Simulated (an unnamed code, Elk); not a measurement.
# NaH: Fourier components of the all-electron density

```xyz
2
Lattice="0.0000 2.4400 2.4400 2.4400 0.0000 2.4400 2.4400 2.4400 0.0000" Properties=species:S:1:pos:R:3 pbc="T T T"
Na    0.0000    0.0000    0.0000
H     2.4400    2.4400    2.4400
```

Atom numbers follow the list: Na1, H2.

The cell is COD entry 9008680, as deposited and not checked against the literature; nothing was relaxed.

These are results of DFT, PBE, all-electron APW+lo, Dirac cores, scalar-relativistic bands in Elk 11.2.3 with local patches, not measurements.

Settings: a Γ-centred 8×8×8 k mesh, Fermi–Dirac smearing of 0.0272 eV, R·Kmax = 8 on the mean sphere radius, lmax = 10, no spin polarisation; Elk's stock basis has no local orbital for empty d or f shells, so empty levels can lie too high; the unnamed code's LAPW agrees with Elk's plain run of this crystal within 0.15 eV in the gap (where the two part, Elk's levels and gaps are left out).

|F| is in electrons for the cell listed above (2 atoms), for atoms at rest (no thermal factor, no anomalous dispersion); h k l refer to that cell's reciprocal vectors, one member of each set of equal d and |F|.

```json
{"h k l": "1 0 0", "count": "8", "d (Å)": "2.8175", "sin θ/λ (1/Å)": "0.177", "F modulus (e)": "7.85"}
{"h k l": "1 0 1", "count": "6", "d (Å)": "2.4400", "sin θ/λ (1/Å)": "0.205", "F modulus (e)": "8.89"}
{"h k l": "1 0 -1", "count": "12", "d (Å)": "1.7253", "sin θ/λ (1/Å)": "0.290", "F modulus (e)": "7.33"}
{"h k l": "2 1 2", "count": "24", "d (Å)": "1.4714", "sin θ/λ (1/Å)": "0.340", "F modulus (e)": "6.06"}
{"h k l": "0 2 0", "count": "8", "d (Å)": "1.4087", "sin θ/λ (1/Å)": "0.355", "F modulus (e)": "6.26"}
{"h k l": "2 0 2", "count": "6", "d (Å)": "1.2200", "sin θ/λ (1/Å)": "0.410", "F modulus (e)": "5.47"}
{"h k l": "0 2 -1", "count": "24", "d (Å)": "1.1195", "sin θ/λ (1/Å)": "0.447", "F modulus (e)": "4.77"}
{"h k l": "2 -1 1", "count": "24", "d (Å)": "1.0912", "sin θ/λ (1/Å)": "0.458", "F modulus (e)": "4.85"}
{"h k l": "3 2 3", "count": "24", "d (Å)": "0.9961", "sin θ/λ (1/Å)": "0.502", "F modulus (e)": "4.35"}
{"h k l": "3 0 0", "count": "32", "d (Å)": "0.9392", "sin θ/λ (1/Å)": "0.532", "F modulus (e)": "?"}
{"h k l": "4 2 2", "count": "12", "d (Å)": "0.8627", "sin θ/λ (1/Å)": "0.580", "F modulus (e)": "3.62"}
{"h k l": "1 2 -2", "count": "48", "d (Å)": "0.8249", "sin θ/λ (1/Å)": "0.606", "F modulus (e)": "3.31"}
{"h k l": "3 3 4", "count": "30", "d (Å)": "0.8133", "sin θ/λ (1/Å)": "0.615", "F modulus (e)": "3.34"}
{"h k l": "1 3 4", "count": "24", "d (Å)": "0.7716", "sin θ/λ (1/Å)": "0.648", "F modulus (e)": "3.11"}
{"h k l": "0 4 1", "count": "24", "d (Å)": "0.7442", "sin θ/λ (1/Å)": "0.672", "F modulus (e)": "2.89"}
{"h k l": "4 2 4", "count": "24", "d (Å)": "0.7357", "sin θ/λ (1/Å)": "0.680", "F modulus (e)": "2.91"}
{"h k l": "0 0 4", "count": "8", "d (Å)": "0.7044", "sin θ/λ (1/Å)": "0.710", "F modulus (e)": "2.74"}
{"h k l": "4 0 3", "count": "48", "d (Å)": "0.6833", "sin θ/λ (1/Å)": "0.732", "F modulus (e)": "?"}
{"h k l": "3 -2 1", "count": "24", "d (Å)": "0.6767", "sin θ/λ (1/Å)": "0.739", "F modulus (e)": "2.60"}
{"h k l": "2 5 1", "count": "48", "d (Å)": "0.6521", "sin θ/λ (1/Å)": "0.767", "F modulus (e)": "2.47"}
{"h k l": "1 1 5", "count": "72", "d (Å)": "0.6353", "sin θ/λ (1/Å)": "0.787", "F modulus (e)": "2.35"}
{"h k l": "4 0 4", "count": "6", "d (Å)": "0.6100", "sin θ/λ (1/Å)": "0.820", "F modulus (e)": "2.27"}
{"h k l": "0 2 5", "count": "24", "d (Å)": "0.5962", "sin θ/λ (1/Å)": "0.839", "F modulus (e)": "?"}
{"h k l": "1 5 0", "count": "24", "d (Å)": "0.5918", "sin θ/λ (1/Å)": "0.845", "F modulus (e)": "2.18"}
{"h k l": "1 4 5", "count": "24", "d (Å)": "0.5918", "sin θ/λ (1/Å)": "0.845", "F modulus (e)": "2.18"}
{"h k l": "3 0 -3", "count": "12", "d (Å)": "0.5751", "sin θ/λ (1/Å)": "0.869", "F modulus (e)": "2.11"}
{"h k l": "3 3 -2", "count": "24", "d (Å)": "0.5751", "sin θ/λ (1/Å)": "0.869", "F modulus (e)": "2.11"}
{"h k l": "1 3 -3", "count": "56", "d (Å)": "0.5635", "sin θ/λ (1/Å)": "0.887", "F modulus (e)": "2.03"}
```

**Question.** Fill in the row 4 0 3.

**Answer.** |F| = 2.58 e.

**Question.** Fill in the row 3 0 0.

**Answer.** |F| = 3.91 e.

**Question.** Fill in the row 0 2 5.

**Answer.** |F| = 2.17 e.

**Question.** What is F(000)?

**Answer.** The number of electrons in the cell, 12.

Wall-clock times with 2 atoms in the input: unnamed code, 4.1 s on one thread of Arm Neoverse V1. Time covers all that its run computed. Some hosts were shared, and the unnamed code was a development build.
